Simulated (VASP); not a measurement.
# GaAs (Imm2) in VASP: further runs

One crystal, GaAs, is run at these levels: r2SCAN; tasks: single point.

Program: VASP 6.6.1. These are calculated values, not measurements. Logs are shortened: lines on timing, memory, paths and dates and some standing lists are left out, and cuts for length are marked.

## Step 1: Starting point

It takes space group Imm2 (No. 44, orthorhombic). The conventional cell has a = 4.956 Å, b = 5.263 Å, c = 2.970 Å, α = 90.00°, β = 90.00°, γ = 90.00°. Around As (site symmetry mm2) lie 4 Ga at 2.67 to 2.69 Å and 2 As at 2.97 Å. Ga (site symmetry mm2) has 4 As at 2.67 to 2.69 Å and 2 Ga at 2.97 Å as nearest neighbours.

Measurements of this composition are mostly on another form, of space group No. 216.

## Step 2: Single point, r2SCAN

Input file INCAR:

```
ADDGRID  = F            
ALGO     = Normal         # electronic algorithm
EDIFF    = 1E-4           # SCF threshold, eV
ENCUT    = 400            # plane-wave cutoff, eV
ISIF     = 2              # what is computed and relaxed
ISMEAR   = 0              # smearing method
LASPH    = T              # aspherical terms in the spheres
LCHARG   = F              # write CHGCAR
LMIXTAU  = T            
LREAL    = Auto         
LWAVE    = F              # write WAVECAR
METAGGA  = R2SCAN         # meta-GGA
NBANDS   = 16             # bands
NELM     = 100            # most SCF steps
PREC     = Normal         # precision mode
SIGMA    = 0.05           # smearing width, eV
```

Input file KPOINTS:

```
k-points
0
Gamma
  5 5 5
```

Input file POSCAR:

```
GaAs
1.0
   -2.4780500000      2.6317040000      1.4848330000
    2.4780500000     -2.6317040000      1.4848330000
    2.4780500000      2.6317040000     -1.4848330000
As Ga
1 1
Direct
    0.9352960000      0.9226170000     -0.0160280000
    0.5929210000      0.1123900000      0.5106690000
```

Potentials or basis: VASP PAW PBE potentials, release 64 (As, Ga_d).

Started as:

```
cat potpaw_PBE.64/As/POTCAR potpaw_PBE.64/Ga_d/POTCAR > POTCAR
mpirun -np 1 vasp_std > vasp.out
```

OUTCAR:

```text
EDIFF = 1E-4
   ENCUT = 400
   ISIF = 2
   ISMEAR = 0
   LASPH = T
   LREAL = Auto
   METAGGA = R2SCAN
   NELM = 100
   PREC = Normal

 Found     63 irreducible k-points:

 Following reciprocal coordinates:
            Coordinates               Weight
  0.000000  0.000000  0.000000      1.000000
  0.200000  0.000000  0.000000      2.000000
  0.000000  0.200000 -0.200000      2.000000
  0.400000  0.000000  0.000000      2.000000
  0.000000  0.400000 -0.400000      2.000000
 -0.000000  0.200000  0.000000      2.000000
   k-points           NKPTS =     63   k-points in BZ     NKDIM =     63   number of bands    NBANDS=     16
   number of dos      NEDOS =    301   number of ions     NIONS =      2
   total plane-waves  NPLWV =   8000
   dimension x,y,z NGX =    20 NGY =   20 NGZ =   20
   dimension x,y,z NGXF=    40 NGYF=   40 NGZF=   40
   ions per type =               1   1
   NGX,Y,Z   is equivalent  to a cutoff of   8.51,  8.51,  8.51 a.u.
   NGXF,Y,Z  is equivalent  to a cutoff of  17.02, 17.02, 17.02 a.u.
 SYSTEM =  unknown system
   PREC   = normal    normal or accurate (medium, high low for compatibility)
   ISTART =      0    job   : 0-new  1-cont  2-samecut
   ICHARG =      2    charge: 1-file 2-atom 10-const
   ISPIN  =      1    spin polarized calculation?
   LNONCOLLINEAR =      F non collinear calculations
   LSORBIT =      F    spin-orbit coupling
   LASPH  =      T    aspherical Exc in radial PAW
   ENCUT  =  400.0 eV  29.40 Ry    5.42 a.u.   6.37  6.37  6.37*2*pi/ulx,y,z
   NELM   =    100;   NELMIN=  2; NELMDL= -5     # of ELM steps
   EDIFF  = 0.1E-03   stopping-criterion for ELM
   LREAL  =      T    real-space projection
   EDIFFG = 0.1E-02   stopping-criterion for IOM
   NSW    =      0    number of steps for IOM
   IBRION =     -1    ionic relax: 0-MD 1-quasi-New 2-CG
   NFREE  =      0    steps in history (QN), initial steepest desc. (CG)
   ISIF   =      2    stress and relaxation
   ISYM   =      2    0-nonsym 1-usesym 2-fastsym
   POTIM  = 0.5000    time-step for ionic-motion
   TEBEG  =    0.0;   TEEND  =   0.0 temperature during run
   PSTRESS=    0.0 pullay stress
   NELECT =      18.0000    total number of electrons
   NUPDOWN=      -1.0000    fix difference up-down
   EMIN   =  10.00;   EMAX   =-10.00  energy-range for DOS
   EFERMI =   0.00;   METHOD = LEGACY
   ISMEAR =     0;   SIGMA  =   0.05  broadening in eV -4-tet -1-fermi 0-gaus
   EFERMI_NEDOS =   21; number of points for ismear=-14 and -15
   IALGO  =     38    algorithm
   IMIX   =      4    mixing-type and parameters
     AMIX     =   0.40;   BMIX     =  1.00
     AMIX_MAG =   1.60;   BMIX_MAG =  1.00
  volume/ion in A,a.u.               =      19.37       130.69
  Fermi-wavevector in a.u.,A,eV,Ry     =   1.268053  2.396273 21.877605  1.607959
  Thomas-Fermi vector in A             =   2.401168
   LORBIT       =      0    0 simple, 1 ext, 2 COOP (PROOUT), +10 PAW based schemes
   METAGGA = R2SCAN    functional components
   LHFCALC =     F    Hartree Fock is set to
   AEXX    =    0.0000 exact exchange contribution
   IVDW    =     0    specifies the selected vdW correction
   LEPSILON=     F    determine dielectric tensor
   LRPA    =     F    only Hartree local field effects (RPA)
 non-spin polarized calculation
 Gauss-broadening in eV      SIGMA  =   0.05
  energy-cutoff  :      400.00
  volume of cell :       38.73
 maximum number of plane-waves:       720
   NGX = 13   NGY = 13   NGZ = 13

 number of electron      17.9999979 magnetization

 Free energy of the ion-electron system (eV)
  ---------------------------------------------------
  ext. energy  EPLUGINS =         0.00000000
  ---------------------------------------------------
  free energy    TOTEN  =       -25.88445305 eV

  energy without entropy =      -25.88121280  energy(sigma->0) =      -25.88283292

 E-fermi :   5.4775     XC(G=0): -11.4373

 val. band max:        5.4745593961   @ k =  -0.2000  -0.2000   0.2000
 cond. band min:       5.4907781058   @ k =  -0.0000   0.0000   0.2000
 fundamental gap:      0.0162187097
 Fermi energy:         5.4775203823

 k-point     1 :       0.0000    0.0000    0.0000
  band No.  band energies     occupation
      1     -10.1692      2.00000
      2     -10.0037      2.00000
      3     -10.0026      2.00000
      4      -9.9737      2.00000
      5      -9.9508      2.00000
      6      -8.5559      2.00000
[... 8 lines left out ...]
     15      16.6308      0.00000
     16      17.8255      0.00000

 k-point     2 :       0.2000    0.0000    0.0000
  band No.  band energies     occupation
      1     -10.0911      2.00000
      2     -10.0192      2.00000
      3     -10.0104      2.00000
      4      -9.9888      2.00000
      5      -9.9780      2.00000
      6      -7.7165      2.00000
[... 8 lines left out ...]
     15      15.0114      0.00000
     16      18.9391      0.00000

 k-point     3 :       0.0000    0.2000   -0.2000
  band No.  band energies     occupation
      1     -10.0916      2.00000
      2     -10.0181      2.00000
      3     -10.0102      2.00000
      4      -9.9885      2.00000
      5      -9.9789      2.00000
      6      -7.7175      2.00000
[... 8 lines left out ...]
     15      15.0248      0.00000
     16      18.9373      0.00000

 k-point     4 :       0.4000    0.0000    0.0000
  band No.  band energies     occupation
      1     -10.0865      2.00000
      2     -10.0535      2.00000
      3     -10.0207      2.00000
      4      -9.9574      2.00000
      5      -9.9441      2.00000
      6      -5.5135      2.00000
[... 8 lines left out ...]
     15      15.8722      0.00000
     16      19.8127      0.00000

 k-point     5 :       0.0000    0.4000   -0.4000
  band No.  band energies     occupation
      1     -10.0859      2.00000
      2     -10.0551      2.00000
      3     -10.0195      2.00000
      4      -9.9583      2.00000
      5      -9.9437      2.00000
      6      -5.5200      2.00000
[... 8 lines left out ...]
     15      15.8968      0.00000
     16      19.8462      0.00000

 k-point     6 :      -0.0000    0.2000    0.0000
  band No.  band energies     occupation
      1     -10.0897      2.00000
      2     -10.0280      2.00000
      3     -10.0017      2.00000
      4      -9.9992      2.00000
      5      -9.9710      2.00000
      6      -7.6829      2.00000
[... 8 lines left out ...]
     15      16.0831      0.00000
     16      16.1182      0.00000

 [... further k-points ...]
[... 5 lines left out ...]
  --------------------------------------------------------------------------------------
  -------------------------------------------------------------------------------------
  Total       -0.9069499     -1.5444147      0.8159792     -0.0476980     -0.0148959      0.3988315
  in kB      -37.5153667    -63.8836610     33.7524240     -1.9729955     -0.6161605     16.4973942
  external PRESSURE =     -22.5488679 kB  Pullay stress =       0.0000000 kB

 VOLUME and BASIS-vectors are now :
 -----------------------------------------------------------------------------
  energy-cutoff  :      400.00
  volume of cell :       38.73
      direct lattice vectors                 reciprocal lattice vectors
    -2.478050000  2.631704000  1.484833000     0.000000000  0.189990972  0.336738206
     2.478050000 -2.631704000  1.484833000     0.201771554  0.000000000  0.336738206
     2.478050000  2.631704000 -1.484833000     0.201771554  0.189990972  0.000000000

 POSITION                                       TOTAL-FORCE (eV/Angst)
 -----------------------------------------------------------------------------------
      2.40691      2.62289      1.29766         0.301926     -0.018879      0.091569
      0.07468      2.60855      0.28901        -0.301926      0.018879     -0.091569
 -----------------------------------------------------------------------------------
    total drift:                                0.012710     -0.021768      0.015172

  FREE ENERGIE OF THE ION-ELECTRON SYSTEM (eV)
  ---------------------------------------------------
  free  energy   TOTEN  =       -25.8844530467 eV

  energy  without entropy=      -25.8812128020  energy(sigma->0) =      -25.88283292
```

OSZICAR:

```text
N       E                     dE             d eps       ncg     rms          rms(c)
DAV:   1     0.554702690568E+02    0.55470E+02   -0.79068E+03  2016   0.148E+03
DAV:   2    -0.226081348835E+02   -0.78078E+02   -0.74930E+02  2360   0.298E+02
DAV:   3    -0.278770663147E+02   -0.52689E+01   -0.52338E+01  2416   0.601E+01
DAV:   4    -0.279417696920E+02   -0.64703E-01   -0.64695E-01  2464   0.736E+00
DAV:   5    -0.279425438972E+02   -0.77421E-03   -0.77419E-03  2480   0.732E-01    0.251E+00
DAV:   6    -0.258337521554E+02    0.21088E+01   -0.50558E-01  2568   0.121E+01    0.150E+00
DAV:   7    -0.257884329467E+02    0.45319E-01   -0.25797E-01  2120   0.530E+00    0.774E-01
DAV:   8    -0.258642889474E+02   -0.75856E-01   -0.16718E-01  2112   0.320E+00    0.297E-01
DAV:   9    -0.258739688297E+02   -0.96799E-02   -0.10231E-02  2416   0.752E-01    0.213E-01
DAV:  10    -0.258829005458E+02   -0.89317E-02   -0.93698E-03  2112   0.701E-01    0.852E-02
DAV:  11    -0.258841220259E+02   -0.12215E-02   -0.34088E-03  2088   0.430E-01    0.555E-02
DAV:  12    -0.258843189809E+02   -0.19696E-03   -0.72124E-04  2040   0.206E-01    0.263E-02
DAV:  13    -0.258844427086E+02   -0.12373E-03   -0.10654E-04  1696   0.945E-02    0.209E-02
DAV:  14    -0.258844530467E+02   -0.10338E-04   -0.44499E-05  1344   0.656E-02
   1 F= -.25884453E+02 E0= -.25882833E+02  d E =-.324024E-02
```

It took 30 s on 1 thread of Intel Xeon 6975P-C (Granite Rapids), shared host; peak memory 0.13 GiB.

These settings aren't checked as converged: the numbers below hold their error.

Results:

```yaml
Free_energy: -25.8845 eV
Pressure: -2.3 GPa
Largest_force: 0.316 eV/Å
Band_gap_on_the_k_mesh: none (metal or under the smearing width)
```

Caveat: the k mesh is coarse (spacing up to 0.49 Å⁻¹), so the values aren't converged; the PAW data sets were made with another functional, which shifts forces and pressure a little.

## Step 3: Single point, r2SCAN

Input file INCAR:

```
ADDGRID  = F            
ALGO     = Normal         # electronic algorithm
EDIFF    = 1E-6           # SCF threshold, eV
ENCUT    = 300            # plane-wave cutoff, eV
ISIF     = 2              # what is computed and relaxed
ISMEAR   = 0              # smearing method
LASPH    = T              # aspherical terms in the spheres
LCHARG   = F              # write CHGCAR
LMIXTAU  = T            
LREAL    = F              # projectors in reciprocal space
LWAVE    = F              # write WAVECAR
METAGGA  = R2SCAN         # meta-GGA
NBANDS   = 16             # bands
NELM     = 100            # most SCF steps
PREC     = Accurate       # precision mode
SIGMA    = 0.05           # smearing width, eV
```

Input file KPOINTS:

```
k-points
0
Gamma
  6 6 6
```

Input file POSCAR:

```
GaAs
1.0
   -2.4780500000      2.6317040000      1.4848330000
    2.4780500000     -2.6317040000      1.4848330000
    2.4780500000      2.6317040000     -1.4848330000
As Ga
1 1
Direct
    0.9524160000      0.9524160000      0.0000000000
    0.6020630000      0.1020630000      0.5000000000
```

Potentials or basis: VASP PAW PBE potentials, release 64 (As, Ga_d).

Started as:

```
cat potpaw_PBE.64/As/POTCAR potpaw_PBE.64/Ga_d/POTCAR > POTCAR
mpirun -np 1 vasp_std > vasp.out
```

OUTCAR:

```text
EDIFF = 1E-6
   ENCUT = 300
   ISIF = 2
   ISMEAR = 0
   LASPH = T
   LREAL = F
   METAGGA = R2SCAN
   NELM = 100
   PREC = Accurate

 Found     46 irreducible k-points:

 Following reciprocal coordinates:
            Coordinates               Weight
  0.000000  0.000000  0.000000      1.000000
  0.166667  0.000000  0.000000      4.000000
  0.333333 -0.000000  0.000000      4.000000
  0.500000  0.000000  0.000000      2.000000
  0.000000  0.166667 -0.000000      4.000000
  0.166667  0.166667  0.000000      8.000000
   k-points           NKPTS =     46   k-points in BZ     NKDIM =     46   number of bands    NBANDS=     16
   number of dos      NEDOS =    301   number of ions     NIONS =      2
   total plane-waves  NPLWV =  13824
   dimension x,y,z NGX =    24 NGY =   24 NGZ =   24
   dimension x,y,z NGXF=    48 NGYF=   48 NGZF=   48
   ions per type =               1   1
   NGX,Y,Z   is equivalent  to a cutoff of  10.21, 10.21, 10.21 a.u.
   NGXF,Y,Z  is equivalent  to a cutoff of  20.42, 20.42, 20.42 a.u.
 SYSTEM =  unknown system
   PREC   = accura    normal or accurate (medium, high low for compatibility)
   ISTART =      0    job   : 0-new  1-cont  2-samecut
   ICHARG =      2    charge: 1-file 2-atom 10-const
   ISPIN  =      1    spin polarized calculation?
   LNONCOLLINEAR =      F non collinear calculations
[... 50 lines left out ...]
  free energy    TOTEN  =       -26.02428917 eV

  energy without entropy =      -26.02259943  energy(sigma->0) =      -26.02344430

 E-fermi :   5.7567     XC(G=0): -11.4423

 val. band max:        5.7562584458   @ k =   0.5000  -0.3333   0.1667
 cond. band min:       5.7615452663   @ k =  -0.0000   0.3333   0.0000
 fundamental gap:      0.0052868205
 Fermi energy:         5.7567162323

 k-point     1 :       0.0000    0.0000    0.0000
  band No.  band energies     occupation
      1     -10.0499      2.00000
      2      -9.8919      2.00000
      3      -9.8907      2.00000
      4      -9.8557      2.00000
      5      -9.8287      2.00000
      6      -8.5425      2.00000
[... 91 lines left out ...]
      3      -9.9002      2.00000
      4      -9.8681      2.00000
      5      -9.8562      2.00000
      6      -6.5147      2.00000
[... 8 lines left out ...]
     15      14.7305      0.00000
     16      17.3441      0.00000

 [... further k-points ...]
[... 5 lines left out ...]
  --------------------------------------------------------------------------------------
  -------------------------------------------------------------------------------------
  Total       -0.2452697     -0.4158988     -0.7774237      0.0000000      0.0000000      0.0000000
  in kB      -10.1454128    -17.2033699    -32.1576017      0.0000000      0.0000000      0.0000000
  external PRESSURE =     -19.8354615 kB  Pullay stress =       0.0000000 kB

 VOLUME and BASIS-vectors are now :
 -----------------------------------------------------------------------------
  energy-cutoff  :      300.00
  volume of cell :       38.73
      direct lattice vectors                 reciprocal lattice vectors
    -2.478050000  2.631704000  1.484833000     0.000000000  0.189990972  0.336738206
     2.478050000 -2.631704000  1.484833000     0.201771554  0.000000000  0.336738206
     2.478050000  2.631704000 -1.484833000     0.201771554  0.189990972  0.000000000

 POSITION                                       TOTAL-FORCE (eV/Angst)
 -----------------------------------------------------------------------------------
      0.00000      0.00000      2.82836        -0.000000     -0.000000     -0.016989
      0.00000      2.63170      0.30309         0.000000      0.000000      0.016989
 -----------------------------------------------------------------------------------
    total drift:                               -0.000021     -0.000006     -0.005378

  FREE ENERGIE OF THE ION-ELECTRON SYSTEM (eV)
  ---------------------------------------------------
  free  energy   TOTEN  =       -26.0242891728 eV

  energy  without entropy=      -26.0225994284  energy(sigma->0) =      -26.02344430
```

OSZICAR:

```text
N       E                     dE             d eps       ncg     rms          rms(c)
DAV:   1     0.453806940969E+02    0.45381E+02   -0.66701E+03  1496   0.127E+03
DAV:   2    -0.236106540998E+02   -0.68991E+02   -0.66132E+02  1688   0.256E+02
DAV:   3    -0.280217998424E+02   -0.44111E+01   -0.44028E+01  1848   0.534E+01
DAV:   4    -0.280679783927E+02   -0.46179E-01   -0.46175E-01  1824   0.595E+00
DAV:   5    -0.280685089874E+02   -0.53059E-03   -0.53058E-03  1872   0.583E-01    0.248E+00
DAV:   6    -0.259771943675E+02    0.20913E+01   -0.44465E-01  1912   0.108E+01    0.149E+00
DAV:   7    -0.259185285497E+02    0.58666E-01   -0.26535E-01  1712   0.518E+00    0.720E-01
DAV:   8    -0.259973477858E+02   -0.78819E-01   -0.18635E-01  1608   0.323E+00    0.233E-01
DAV:   9    -0.260168473402E+02   -0.19500E-01   -0.11988E-02  1768   0.753E-01    0.181E-01
DAV:  10    -0.260191732429E+02   -0.23259E-02   -0.50779E-03  1744   0.457E-01    0.771E-02
DAV:  11    -0.260233342286E+02   -0.41610E-02   -0.58559E-03  1592   0.578E-01    0.493E-02
DAV:  12    -0.260241904909E+02   -0.85626E-03   -0.88788E-04  1576   0.215E-01    0.250E-02
DAV:  13    -0.260240613734E+02    0.12912E-03   -0.15875E-04  1800   0.148E-01    0.182E-02
DAV:  14    -0.260242602844E+02   -0.19891E-03   -0.16616E-04  1584   0.119E-01    0.247E-03
DAV:  15    -0.260242879381E+02   -0.27654E-04   -0.12916E-05  1800   0.349E-02    0.164E-03
DAV:  16    -0.260242859803E+02    0.19579E-05   -0.21892E-06  1696   0.169E-02    0.147E-03
DAV:  17    -0.260242886866E+02   -0.27063E-05   -0.13477E-06  1376   0.137E-02    0.158E-04
DAV:  18    -0.260242891728E+02   -0.48620E-06   -0.68577E-08   792   0.291E-03
   1 F= -.26024289E+02 E0= -.26023444E+02  d E =-.168974E-02
```

It took 28 s on 1 thread of Intel Xeon 6975P-C (Granite Rapids), shared host; peak memory 0.14 GiB.

The run converged, but some of its settings lie outside the range that counts as converged, so its numbers aren't taken as properties of the crystal.

What came out:

| Item | Value |
| --- | --- |
| Free energy | -26.0243 eV |
| Largest force | 0.017 eV/Å |
| Band gap on the k mesh | none (metal or under the smearing width) |

Caveat: the k mesh is coarse (spacing up to 0.41 Å⁻¹), so the values aren't converged; the cutoff is under 1.25 times the usual one of these potentials, so pressure, stress and relaxed cells hold a basis-set (Pulay) error; the PAW data sets were made with another functional, which shifts forces and pressure a little.

## Step 4: Single point, r2SCAN

INCAR is that of step 3.

KPOINTS is that of step 3.

Input file POSCAR:

```
GaAs
1.0
   -2.4780500000      2.6317040000      1.4848330000
    2.4780500000     -2.6317040000      1.4848330000
    2.4780500000      2.6317040000     -1.4848330000
As Ga
1 1
Direct
    0.9352960000      0.9226170000     -0.0160280000
    0.5929210000      0.1123900000      0.5106690000
```

Started as:

```
cat potpaw_PBE.64/As/POTCAR potpaw_PBE.64/Ga_d/POTCAR > POTCAR
mpirun -np 1 vasp_std > vasp.out
```

Wall time 54 s (1 thread of Intel Xeon 6975P-C (Granite Rapids), shared host); peak memory 0.16 GiB.

The run converged, but some of its settings lie outside the range that counts as converged, so its numbers aren't taken as properties of the crystal.

Results:

```
Free energy            : -25.9929 eV
Largest force          : 0.457 eV/Å
Band gap on the k mesh : none (metal or under the smearing width)
```

Caveat: the k mesh is coarse (spacing up to 0.41 Å⁻¹), so the values aren't converged; the cutoff is under 1.25 times the usual one of these potentials, so pressure, stress and relaxed cells hold a basis-set (Pulay) error; the PAW data sets were made with another functional, which shifts forces and pressure a little.

## Step 5: For comparison

An earlier run on the cell as given: functional PBE; potentials or basis VASP PAW PBE potentials, release 64 (As, Ga_d); cutoff 520 eV; k mesh 10 × 10 × 10; occupations fermi-dirac, width 0.05 eV; no spin polarisation.

- Pressure: 0.0 GPa
- Largest force: 0.014 eV/Å
- Band gap on the k mesh: none (metal or under the smearing width)
